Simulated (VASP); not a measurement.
GaP:

```
Ga P
1.0
     3.84172    0.00000    0.00000
    -1.92086    3.32703    0.00000
     0.00000    0.00000    6.33293
Ga P
2 2
Direct
  0.33333 0.66667 0.00005
  0.66667 0.33333 0.50005
  0.33333 0.66667 0.37395
  0.66667 0.33333 0.87395
```

Measurements of this composition are mostly on another form, of space group No. 216.

| Item | Value |
| --- | --- |
| Program | VASP 6.6.1 |
| Task | relaxation of cell and atoms |
| Functional | PBE |
| Potentials or basis | VASP PAW PBE potentials, release 54 (Ga, P) |
| Cutoff | 580 eV |
| k mesh | 8 × 8 × 4 |
| Occupations | fermi-dirac, width 0.05 eV |
| Spin | no spin polarisation |

At the start: pressure 4.0 GPa; volume 20.24 Å³/atom.

Problem. Where does the relaxation end?

Solution. Over 7 steps the energy falls by 11.1 meV/atom and the volume is 21.17 Å³/atom (+4.6 %); space group P6_3mc (No. 186, to 0.05 Å).

The path:
```csv
step,energy change (eV),largest force (eV/Å),pressure (GPa),volume (Å³)
1,0.0000,0.0088,3.96,80.94
2,-0.0305,0.0266,-1.94,86.95
3,-0.0445,0.0148,0.01,84.70
4,-0.0444,0.0152,-0.06,84.77
5,-0.0445,0.0038,0.02,84.68
6,-0.0445,0.0034,0.03,84.67
7,-0.0445,0.0008,0.01,84.69
```

Final structure:
```
Ga P
1.0
     3.90139    0.00000    0.00000
    -1.95070    3.37871    0.00000
     0.00000    0.00000    6.42512
Ga P
2 2
Direct
  0.33333 0.66667 0.99994
  0.66667 0.33333 0.49994
  0.33333 0.66667 0.37406
  0.66667 0.33333 0.87406
```

Time and hardware: the PBE cell relaxation behind this (4 atoms in its input) took 2.2 min on one MPI rank of Intel Xeon Platinum 8488C (Sapphire Rapids). Command: `mpirun -np 1 vasp_std > vasp.out`. The host was shared with other jobs.
